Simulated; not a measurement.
# MoPt (P-6m2): further runs

One crystal, MoPt, is run at these levels: r2SCAN; tasks: single point, equation of state.

All numbers are computed with an electronic-structure code; they aren't measurements. Logs are shortened: lines on timing, memory, paths and dates and some standing lists are left out, and cuts for length are marked.

### 1 Starting point

Symmetry: P-6m2, No. 187, hexagonal system. The conventional cell has a = 2.821 Å, b = 2.821 Å, c = 4.527 Å, α = 90.00°, β = 90.00°, γ = 120.00°. Pt (site symmetry -6m2) has 6 Mo at 2.79 Å and 6 Pt at 2.82 Å as nearest neighbours. Mo (site symmetry -6m2) is surrounded by 6 Pt at 2.79 Å and 6 Mo at 2.82 Å.

The cell comes from a database or a generator and needn't be the stable form of this composition.

### 2 Single point, r2SCAN, 14.67 Å³/atom (volume scaled by 0.94)

input.yaml

```yaml
crystal:
  lattice:
    - [2.7638774491, 0.0, 0.0]
    - [-1.3819387245, 2.3935880838, 0.0]
    - [0.0, 0.0, 4.4346725177]
  atoms:
    - { symbol: Pt, position: [0.3333333333, 0.6666666667, 0.5] }
    - { symbol: Mo, position: [0.6666666667, 0.3333333333, 0.0] }
hamiltonian:
  xc: r2scan
  pseudopotentials: { kind: paw }
kpoints:
  mp_grid: { grid: [11, 11, 6] }
scf:
  occupations: { method: fermi_dirac, width: 0.05 }
output:
  forces: true
  stress: true
  eigenvalues: true
  write_density: true
  write_potential: true
  elf: true
  volumetric_format: npy
```

Potentials or basis: built-in PAW.

Run with:

```bash
dft run input.yaml --threads 2 --pin off --max-ram 5632MiB --backend cpu --events-out ev --progress --plain --runs-dir out
```

Log:

```text
Warning: RAYON_NUM_THREADS=2 ignored (pool sized by the plan → 2); use --threads N
Engine: dft, x86_64-unknown-linux-gnu
Pseudopotentials: kind: paw
Pseudopotential: Pt, paw, valence charge 18, recommended cutoff 500 eV (meta_gga), Pt.paw
Pseudopotential: Mo, paw, valence charge 14, recommended cutoff 500 eV (meta_gga), Mo.paw
Functional definition: r2SCAN
  parameter k0 = 0.174
  parameter k1 = 0.065
  parameter a1 = 4.9479
  exchange = r2scan_x(k0 = k0, k1 = k1, a1 = a1)
  correlation = r2scan_c
Crystal: 2 atoms, lattice volume = 29.338 Å³
Basis set: ecut = 500 eV, 725 PW (Γ), exchange–correlation on 96×96×144 points (64 copies of the dense FFT grid, shifted against one another)
Bands: 20, of which v1, the nominal top of the filled ones, is band 16 counted from 1 (15 counted from 0)
Symmetry: 12 space group operations
Space group: P-6m2 (ITA 187), of the structure as read, at distance tolerance 3.1e-5 Å
k-points: 64 of 726 (time reversal used)
Non-local potential: Pt, projectors of the file, l = 0: 3, l = 1: 2, l = 2: 2, l = 3: 1
Non-local potential: Mo, projectors of the file, l = 0: 3, l = 1: 2, l = 2: 2, l = 3: 1
PAW form: soft (Blöchl's): semilocal exchange-correlation on the pseudo side does not see the compensation charge
PAW frozen core: Pt, regenerated for the run's functional (the file was generated under x = pbe(κ = 0.804, μ = 0.2195149727645171), c = pbe(β = 0.06672455060314922))
PAW frozen core: Mo, regenerated for the run's functional (the file was generated under x = pbe(κ = 0.804, μ = 0.2195149727645171), c = pbe(β = 0.06672455060314922))
PAW one-centre angular grid: Pt, 590 points (default); XC on 160 Gauss nodes
PAW one-centre angular grid: Mo, 590 points (default); XC on 160 Gauss nodes
Initial density: superposition of atomic densities (neutral atoms: chi_scale 0, normalization atom), corrected by the library's trained network
Initial wavefunctions: pseudopotential atomic-orbital guess
Functional: x = r2scan, c = r2scan; τ floored in thin density (d = 2e-4 eV/Å³)
SCF iter   1: F=—  HF=-17504.690355 eV  |F-HF|=—  |Δ(HF+E_count)|=         —  Δρ=2.68e-2  dr2=4.38e-1  dr2_τ=5.78e-2  ethr=1.77e-3  ⟨swp⟩=5.6  Hψ=5508  notcnv=0
preconditioner: auto → none  [metal: Δε(μ)=0.058 eV  Ē_g=7.111 eV  σ=0.050 eV  W_gap=0.28  n_scr=8 (ndim 8)  ℏωp=27.4 eV  f_vac=0.000  D(μ)=0.79/eV (n_scr^D=2)  sad-step TF]
SCF iter   2: F=—  HF=-17504.653232 eV  |F-HF|=—  |Δ(HF+E_count)|=   3.71e-2  Δρ=7.77e-3  dr2=7.34e-3  dr2_τ=2.01e-2  ethr=1.37e-3  ⟨swp⟩=2.0  Hψ=2013  notcnv=0
SCF iter   3: F=—  HF=-17504.658720 eV  |F-HF|=—  |Δ(HF+E_count)|=   5.49e-3  Δρ=4.35e-3  dr2=4.24e-3  dr2_τ=3.63e-4  ethr=2.29e-5  ⟨swp⟩=2.1  Hψ=1884  notcnv=0
SCF iter   4: F=—  HF=-17504.659945 eV  |F-HF|=—  |Δ(HF+E_count)|=   1.22e-3  Δρ=1.64e-3  dr2=9.31e-4  dr2_τ=6.09e-5  ethr=1.32e-5  ⟨swp⟩=2.3  Hψ=1713  notcnv=0
SCF iter   5: F=—  HF=-17504.660069 eV  |F-HF|=—  |Δ(HF+E_count)|=   1.24e-4  Δρ=2.65e-4  dr2=9.47e-6  dr2_τ=9.36e-7  ethr=2.91e-6  ⟨swp⟩=2.3  Hψ=1768  notcnv=0
SCF iter   6: F=—  HF=-17504.660087 eV  |F-HF|=—  |Δ(HF+E_count)|=   1.79e-5  Δρ=5.67e-5  dr2=3.24e-7  dr2_τ=4.63e-8  ethr=2.96e-8  ⟨swp⟩=2.0  Hψ=1841  notcnv=0
SCF iter   7: F=—  HF=-17504.660087 eV  |F-HF|=—  |Δ(HF+E_count)|=   6.31e-7  Δρ=1.48e-5  dr2=1.81e-7  dr2_τ=7.45e-9  ethr=3.13e-10  ⟨swp⟩=9.4  Hψ=9004  notcnv=0
SCF iter   8: F=-17504.660087 eV  HF=-17504.660087 eV  |F-HF|=3.31e-10  |Δ(HF+E_count)|=   1.08e-8  Δρ=1.33e-6  dr2=2.76e-10  dr2_τ=9.45e-11  ethr=3.13e-10  ⟨swp⟩=6.6  Hψ=7593  notcnv=0
SCF 1 converged in 8 iterations: F = -17504.660087 eV  dr2 = 2.76e-10
SCF converged after 8 iterations
Free energy (F): -17504.660087 eV
Harris-Foulkes:  -17504.660087 eV  (|F-HF|=3.31e-10)
Internal energy: -17504.650374 eV  (E = F + TS)
E sigma→0 (E₀):  -17504.655231 eV
Entropy (-TS):   -0.009713 eV (-4.857 meV/atom)
Fermi energy:    23.591700 eV
--- Per-component energies (eV) ---
  E_band       = -186.345511
  E_kinetic    = 1081.886262
  E_local      = -2240.601584  (includes V_loc(G=0)·N_el)
  E_nonlocal   = 343.077893
  E_hartree    = 814.959333
  E_xc         = -430.704084
  E_vxc        = -597.147737  (∫ρ·V_xc dr)
  E_paw        = -12696.996694  (= ΣΔE_a)
  E_vpaw       = -442.358001  (= ΣTr[D̂ρ^β])
  E_aug_tail   = 0.000157  (compensation charges beyond the density's cutoff)
  E_vtau       = 38.878334  (kinetic-family band-sum trace: ∫τ·v_τ [+ j·A + Jᵃ·Aᵃ] dr)
  E_ewald      = -4375.818960
  E_core_change = -0.452698  (= ΣΔE_core)
  E_smearing   = -0.009713  (= −TS)
  E_closure    = -0.000000  (closes the sum)
  Σ components = -17504.660087   (vs F -17504.660087, Δ=0.00e0)
--- Forces (eV/Å), atoms counted from 1 ---
  atom   1  Pt    -0.00000000     0.00000000     0.00000000
  atom   2  Mo     0.00000000    -0.00000000     0.00000000
  max |Σ_I F_I| component: 2.78e-17 eV/Å
--- Stress (GPa, compression-positive) ---
       10.607785       0.000000       0.000000
        0.000000      10.607785       0.000000
        0.000000       0.000000      13.990042
  P = ⅓ Tr σ = 11.7352 GPa (117.352 kbar)
--- Band table (eV; the first three rows and the last of 64) ---
  k-point 0: bands = ["-77.7118", "-39.5561", "-31.4740", "-31.0670", "-31.0670", "-13.0013", "-12.1373", "-12.1373", "13.4470", "16.4693", "19.3177", "19.3177", "20.7829", "20.8880", "20.8880", "22.7545", "22.7545", "23.8823", "25.9947", "25.9947"]
  k-point 1: bands = ["-77.7118", "-39.5574", "-31.4703", "-31.0670", "-31.0670", "-13.0142", "-12.1375", "-12.1375", "13.7137", "16.6061", "19.2692", "19.2692", "20.5398", "20.8115", "20.8115", "22.9475", "22.9475", "23.0221", "26.0098", "26.0098"]
  k-point 2: bands = ["-77.7118", "-39.5598", "-31.4628", "-31.0669", "-31.0669", "-13.0397", "-12.1380", "-12.1380", "14.3329", "17.0259", "19.1926", "19.1926", "19.7288", "20.6406", "20.6406", "21.6993", "23.3907", "23.3907", "25.9707", "25.9707"]
  k-point 63: bands = ["-77.6823", "-39.3165", "-31.4099", "-31.3891", "-31.3107", "-13.1704", "-12.9190", "-12.7891", "17.5202", "17.6538", "18.2908", "18.5356", "19.3196", "21.4434", "22.3327", "23.1009", "23.9511", "26.0453", "29.9065", "31.9914"]
```

It took 7 s on 2 threads of Intel Xeon at 2.70GHz, shared host; peak memory 0.47 GiB.

Results:

```yaml
Free_energy: -17504.6601 eV
Pressure: 11.7 GPa
Band_gap_on_the_k_mesh: none (metal or under the smearing width)
```

Caveat: the PAW data sets come from PBE, with cores solved anew for the run's functional, which leaves a small shift of forces and pressure.

### 3 Single point, r2SCAN, 14.98 Å³/atom (volume scaled by 0.96)

input.yaml: that of step 2 with these lines changed.

```diff
@@ -2,5 +2,5 @@
   lattice:
-    - [2.7638774491, 0.0, 0.0]
-    - [-1.3819387245, 2.3935880838, 0.0]
-    - [0.0, 0.0, 4.4346725177]
+    - [2.7833420161, 0.0, 0.0]
+    - [-1.391671008, 2.4104448933, 0.0]
+    - [0.0, 0.0, 4.4659036349]
   atoms:
@@ -19,5 +19 @@
   eigenvalues: true
-  write_density: true
-  write_potential: true
-  elf: true
-  volumetric_format: npy
```

Potentials or basis: built-in PAW.

Run with:

```bash
dft run input.yaml --threads 2 --pin off --max-ram 5632MiB --backend cpu --events-out ev --progress --plain --runs-dir out
```

Wall time 5.8 s (2 threads of Intel Xeon at 2.70GHz, shared host); peak memory 0.46 GiB.

Results (log left out):

```
Free energy            : -17504.6923 eV
Pressure               : 4.9 GPa
Band gap on the k mesh : none (metal or under the smearing width)
```

Caveat: the PAW data sets come from PBE, with cores solved anew for the run's functional, which leaves a small shift of forces and pressure.

### 4 Single point, r2SCAN, 15.29 Å³/atom (volume scaled by 0.98)

input.yaml: that of step 3 with these lines changed.

```diff
@@ -2,5 +2,5 @@
   lattice:
-    - [2.7833420161, 0.0, 0.0]
-    - [-1.391671008, 2.4104448933, 0.0]
-    - [0.0, 0.0, 4.4659036349]
+    - [2.8025380848, 0.0, 0.0]
+    - [-1.4012690424, 2.4270691765, 0.0]
+    - [0.0, 0.0, 4.4967039436]
   atoms:
```

Run with:

```bash
dft run input.yaml --threads 2 --pin off --max-ram 5632MiB --backend cpu --events-out ev --progress --plain --runs-dir out
```

It took 4.1 s on 2 threads of Intel Xeon at 2.70GHz, shared host; peak memory 0.47 GiB.

Results (log left out):

| Quantity | Value |
| --- | --- |
| Free energy | -17504.6993 eV |
| Pressure | -1.2 GPa |
| Band gap on the k mesh | none (metal or under the smearing width) |

Caveat: the PAW data sets come from PBE, with cores solved anew for the run's functional, which leaves a small shift of forces and pressure.

### 5 Single point, r2SCAN, 15.61 Å³/atom

input.yaml: that of step 4 with these lines changed.

```diff
@@ -2,5 +2,5 @@
   lattice:
-    - [2.8025380848, 0.0, 0.0]
-    - [-1.4012690424, 2.4270691765, 0.0]
-    - [0.0, 0.0, 4.4967039436]
+    - [2.8214747274, 0.0, 0.0]
+    - [-1.4107373637, 2.44346879, 0.0]
+    - [0.0, 0.0, 4.527088]
   atoms:
```

Run with:

```bash
dft run input.yaml --threads 2 --pin off --max-ram 5632MiB --backend cpu --events-out ev --progress --plain --runs-dir out
```

Run time: 5 s. Hardware: 2 threads of Intel Xeon at 2.70GHz, shared host; peak memory 0.46 GiB.

It converged, with:

| Property | Result |
| --- | --- |
| Free energy | -17504.6842 eV |
| Pressure | -6.5 GPa |
| Band gap on the k mesh | none (metal or under the smearing width) |

Caveat: the PAW data sets come from PBE, with cores solved anew for the run's functional, which leaves a small shift of forces and pressure.

### 6 Single point, r2SCAN, 15.92 Å³/atom (volume scaled by 1.02)

input.yaml: that of step 5 with these lines changed.

```diff
@@ -2,5 +2,5 @@
   lattice:
-    - [2.8214747274, 0.0, 0.0]
-    - [-1.4107373637, 2.44346879, 0.0]
-    - [0.0, 0.0, 4.527088]
+    - [2.8401605351, 0.0, 0.0]
+    - [-1.4200802675, 2.4596511741, 0.0]
+    - [0.0, 0.0, 4.557069589]
   atoms:
```

Potentials or basis: built-in PAW.

Run with:

```bash
dft run input.yaml --threads 2 --pin off --max-ram 5632MiB --backend cpu --events-out ev --progress --plain --runs-dir out
```

Wall time 6 s (2 threads of Intel Xeon at 2.70GHz, shared host); peak memory 0.47 GiB.

The run converged. Its results:

```
Free energy            : -17504.6492 eV
Pressure               : -11.3 GPa
Band gap on the k mesh : none (metal or under the smearing width)
```

Caveat: the PAW data sets come from PBE, with cores solved anew for the run's functional, which leaves a small shift of forces and pressure.

### 7 Single point, r2SCAN, 16.23 Å³/atom (volume scaled by 1.04)

input.yaml: that of step 6 with these lines changed.

```diff
@@ -2,5 +2,5 @@
   lattice:
-    - [2.8401605351, 0.0, 0.0]
-    - [-1.4200802675, 2.4596511741, 0.0]
-    - [0.0, 0.0, 4.557069589]
+    - [2.8586036527, 0.0, 0.0]
+    - [-1.4293018264, 2.4756233825, 0.0]
+    - [0.0, 0.0, 4.5866617791]
   atoms:
```

Run with:

```bash
dft run input.yaml --threads 2 --pin off --max-ram 5632MiB --backend cpu --events-out ev --progress --plain --runs-dir out
```

Run time: 5.8 s. Hardware: 2 threads of Intel Xeon at 2.70GHz, shared host; peak memory 0.47 GiB.

The run converged. Its results:

| Quantity | Value |
| --- | --- |
| Free energy | -17504.5967 eV |
| Pressure | -15.6 GPa |
| Band gap on the k mesh | none (metal or under the smearing width) |

Caveat: the PAW data sets come from PBE, with cores solved anew for the run's functional, which leaves a small shift of forces and pressure.

### 8 Single point, r2SCAN, 16.54 Å³/atom (volume scaled by 1.06)

input.yaml: that of step 7 with these lines changed.

```diff
@@ -2,5 +2,5 @@
   lattice:
-    - [2.8586036527, 0.0, 0.0]
-    - [-1.4293018264, 2.4756233825, 0.0]
-    - [0.0, 0.0, 4.5866617791]
+    - [2.8768118102, 0.0, 0.0]
+    - [-1.4384059051, 2.4913921095, 0.0]
+    - [0.0, 0.0, 4.615876973]
   atoms:
@@ -19 +19,5 @@
   eigenvalues: true
+  write_density: true
+  write_potential: true
+  elf: true
+  volumetric_format: npy
```

Run with:

```bash
dft run input.yaml --threads 2 --pin off --max-ram 5632MiB --backend cpu --events-out ev --progress --plain --runs-dir out
```

Run time: 7.1 s. Hardware: 2 threads of Intel Xeon at 2.70GHz, shared host; peak memory 0.48 GiB.

It converged, with:

| Item | Value |
| --- | --- |
| Free energy | -17504.5285 eV |
| Pressure | -19.3 GPa |
| Band gap on the k mesh | none (metal or under the smearing width) |

Caveat: the PAW data sets come from PBE, with cores solved anew for the run's functional, which leaves a small shift of forces and pressure.

### 9 Equation of state, r2SCAN

Potentials or basis: built-in PAW.

No new run: the results of the series are fitted here.

Results:

```yaml
Equilibrium_volume: 15.23 Å³/atom
Bulk_modulus_at_fixed_shape_and_positions: 285 GPa
Pressure_derivative_of_the_bulk_modulus: 4.8
```

Energy against volume, from the lowest point:
| volume (Å³/atom) | energy (meV/atom) |
| --- | --- |
| 14.669 | 19.63 |
| 14.981 | 3.54 |
| 15.293 | 0.00 |
| 15.605 | 7.60 |
| 15.917 | 25.08 |
| 16.230 | 51.35 |
| 16.542 | 85.40 |

Caveat: the cell was scaled at fixed shape and fractional positions, which overstates the stiffness of a crystal with free parameters, most of all of layers and chains; the PAW data sets were made with another functional, which shifts forces and pressure a little.
